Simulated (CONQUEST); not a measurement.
ZrTiN2 under changes of volume

One of the cells (11.124 Å³/atom); the others are scaled copies at fixed shape and fractional positions:

```xyz
4
Lattice="3.1587 0.0000 0.0000 0.0000 3.1587 0.0000 0.0000 0.0000 4.4597" Properties=species:S:1:pos:R:3 pbc="T T T"
Zr    0.0000    0.0000    0.0000
Ti    1.5794    1.5794    2.2298
N     1.5794    1.5794    0.0000
N     0.0000    0.0000    2.2298
```

The cell comes from a database or a generator and needn't be the stable form of this composition.

- Program: CONQUEST 1.3
- Functional: PBEsol
- Potentials or basis: PseudoDojo NC PBEsol, DZP, grid of 36 × 36 × 48 points
- k mesh: 8 × 8 × 6
- Occupations: fermi-dirac, width 0.05 eV
- Spin: no spin polarisation

| volume (Å³/atom) | energy over the lowest point (meV/atom) | pressure (GPa) |
| --- | --- | --- |
| 10.457 | ? | ? |
| 10.679 | 0.00 | 2.5 |
| 10.902 | 0.54 | -2.9 |
| 11.124 | 8.11 | -8.0 |
| 11.347 | 23.20 | -13.2 |
| 11.569 | 44.25 | -16.8 |
| 11.792 | 69.80 | -20.3 |

Question: What does the run at 10.457 Å³/atom give?

Answer: Energy over the lowest point 7.83 meV/atom; pressure 9.1 GPa.

Worked out: A Birch-Murnaghan fit of order 3 (a polynomial in V^(-2/3)) to the other rows has its minimum at 10.78 Å³/atom with B0 = V·E''(V) = 298 GPa and B' = 6.1 at fixed shape and positions, which overstates the stiffness. It gives 9.02 meV/atom at 10.457 Å³/atom, against the run's 7.83, and -dE/dV = 10.1 GPa, against 9.1.

Energies are extrapolated to zero smearing.

Caveats: the basis of atomic orbitals isn't converged, which shifts pressures, moduli and gaps.

Cost: 7 timed runs behind this (PBEsol equation of state) needed 5.3 to 6 min of wall time each (median 5.3 min), on one thread of AMD EPYC 7R43 (Zen 3). Launch command: `OMP_NUM_THREADS=1 Conquest`. The hosts were shared with other jobs.
